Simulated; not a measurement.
Epitaxial strain in BeCo: moduli and critical thickness

Level of theory: DFT r2SCAN, scalar-relativistic, plane waves, PAW. Settings: 500 eV cutoff, 20×20×20 k-mesh, Gaussian smearing of 0.10 eV, collinear spin.

The relaxed crystal:

```
Be Co
1.0
     2.57286    0.00000    0.00000
     0.00000    2.57286    0.00000
     0.00000    0.00000    2.57286
Be Co
1 1
Direct
  0.00000 0.00000 0.00000
  0.50000 0.50000 0.50000
```

The a-b plane is strained alike in both directions, as on a substrate, while c and the atoms relax within the symmetry that the strain leaves. Stress is positive in compression; energies are free energies at the smearing used, per atom. In a metal the modulus and the response of c depend on the k mesh and the smearing, and in simple metals such as Al they can be off by tens of per cent.

With moments and this functional the run may sit in a state above the lowest one.

```tsv
strain (%)	c (Å)	σ in plane (GPa)	ΔE (meV/atom)
-2.0	2.6296	6.73	7.03
-1.0	2.6000	3.27	1.73
+0.0	2.5729	0.07	0.00
+1.0	2.5485	-2.87	1.54
+2.0	2.5247	-5.41	5.97
```

Get the biaxial modulus twice, from the stresses and from the energies of the innermost pair.

From stress: M = −Δσ/Δε = (3.27 − (-2.87)) / 0.020 = 307 GPa. Two in-plane directions each store σε/2, so the energy density is Mε²: M = (mean ΔE)/(V ε²) = 1.64 meV / (8.516 Å³ × 0.010²) × 0.16022 GPa Å³/meV = 308 GPa. The two agree.

How well does Mε², with M from the stresses, predict the outermost points?

6.5 meV predicted against 7.0 computed at -2.0 %; 6.5 meV predicted against 6.0 computed at +2.0 %. Compression costs more than stretching, the usual sign of bonds that stiffen as they shorten.

How does c respond, and up to what thickness can a film with 1 % or 2 % misfit stay coherent on a thick substrate?

c answers with ε_c = −1.00 ε. In an isotropic solid that ratio is 2ν/(1 − ν), so ν = r/(2 + r) = 0.33. A film of thickness h stores Mε²h per area, 30.7 mJ/m² per nm at 1 %. The Matthews–Blakeslee balance for pure edge misfit dislocations, h = b/(8πf(1 + ν)) × (ln(h/b) + 1), with b taken as the in-plane vector a = 2.57 Å, solved by iteration, gives 2.5 nm at f = 1 % and 0.8 nm at 2 %. This is an isotropic estimate in which the moduli cancel; the real Burgers vector, glide system, anisotropy and slow kinetics can shift it by a factor of a few, mostly upward.

Wall-clock times with 2 atoms in the input, where recorded: r2SCAN single point, 46 s on one thread of Arm Neoverse V1; r2SCAN cell relaxation (4 runs), 4.7 to 5.1 min each on one thread of Arm Neoverse V2. Launch command: `dft run input.yaml --threads 1 --pin off --max-ram 2560MiB --backend cpu --events-out ev --progress --plain --runs-dir out`. This isn't a like-for-like benchmark. The hosts were shared, so the times are rough. The program was a development build.
